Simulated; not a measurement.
Here is a calculation.

Contents of input.yaml:

```yaml
crystal:
  lattice:
    - [-1.423491705, 1.423491705, 3.57751737]
    - [1.423491705, -1.423491705, 3.57751737]
    - [1.423491705, 1.423491705, -3.57751737]
  atoms:
    - { symbol: Br, position: [0.0, 0.0, 0.0] }
hamiltonian:
  xc: rpbe
  pseudopotentials: { kind: paw }
kpoints:
  mp_grid: { grid: [13, 13, 13] }
scf:
  occupations: { method: fermi_dirac, width: 0.05 }
output:
  forces: true
  stress: true
  eigenvalues: true
relax:
  f_tol: 0.01
  max_steps: 40
  cell: { stress_tol: 0.05 }
```

Potentials or basis: built-in PAW.

Command:

```console
$ dft run input.yaml --threads 2 --pin off --max-ram 5632MiB --backend cpu --events-out ev --progress --plain --runs-dir out
```

Question: Estimate the relaxed volume.

Answer: 44.26 Å³/atom.

Question: Predict the space group after relaxing (to 0.05 Å).

Answer: I4/mmm (No. 139).

Question: What does it give for the band gap on the k mesh?

Answer: None (metal or under the smearing width).

Step by step:
```csv
step,energy change (eV),largest force (eV/Å),volume (Å³)
1,0.0000,0.0000,29.00
2,-0.0374,0.0000,31.75
3,-0.0545,0.0000,33.46
4,-0.0661,0.0000,34.83
5,-0.0717,0.0000,36.32
6,-0.0721,0.0000,36.75
7,-0.0777,0.0000,36.75
8,-0.0817,0.0000,37.97
9,-0.0849,0.0000,39.46
10,-0.0865,0.0000,40.82
11,-0.0868,0.0000,41.95
12,-0.0868,0.0000,41.86
13,-0.0875,0.0000,41.86
14,-0.0878,0.0000,42.56
15,-0.0880,0.0000,43.79
16,-0.0880,0.0000,44.18
17,-0.0880,0.0000,44.26
18,-0.0881,0.0000,44.26
```

Caveat: the volume moved by over 15 %; the plane-wave basis is chosen anew once the cell has moved, so the energies of steps on either side of that aren't comparable; an odd number of electrons without spin polarisation forces a metal; a magnetic or distorted state may lie lower; the PAW data sets come from PBE, with cores solved anew for the run's functional, which leaves a small shift of forces and pressure.

The RPBE cell relaxation behind this took 40 s of wall time on 2 threads of Arm Neoverse V1, with a peak memory of 0.36 GiB. The host was shared, so the time is rough. The program was a development build.
